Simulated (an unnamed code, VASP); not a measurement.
# One calculation of RbCl, two programs

```
Rb Cl
1.0
     3.74200    0.00000    0.00000
     0.00000    3.74200    0.00000
     0.00000    0.00000    3.74200
Rb Cl
1 1
Direct
  0.00000 0.00000 0.00000
  0.50000 0.50000 0.50000
```

Alike in both runs: task single point; functional PBE; k mesh 7 × 7 × 7; occupations tetrahedron; no spin polarisation.

|  | VASP | unnamed code |
| --- | --- | --- |
| version | VASP 6.6.1 | unnamed code |
| potentials or method | VASP PAW PBE potentials, release 64 (Rb_sv, Cl), cutoff 520 eV | all-electron LAPW, scalar-relativistic |

The unnamed code gave:

| Quantity | Value |
| --- | --- |
| gap on the k mesh at the Fermi level (eV) | 5.78 |
| pressure (GPa) | 5.5 |

Task: What did VASP give for the same quantities?

Result: gap on the k mesh at the Fermi level (eV): 5.77; pressure (GPa): 5.5.

The unnamed code ran all-electron here, so the differences hold the error of VASP's frozen core and of both bases. The unnamed code warned: «band_table_not_solved_further».

Caveats: an odd mesh through Γ misses points on the zone boundary, where band edges often lie. Expect the measured gap to be larger: semilocal functionals such as PBE lack the derivative discontinuity.
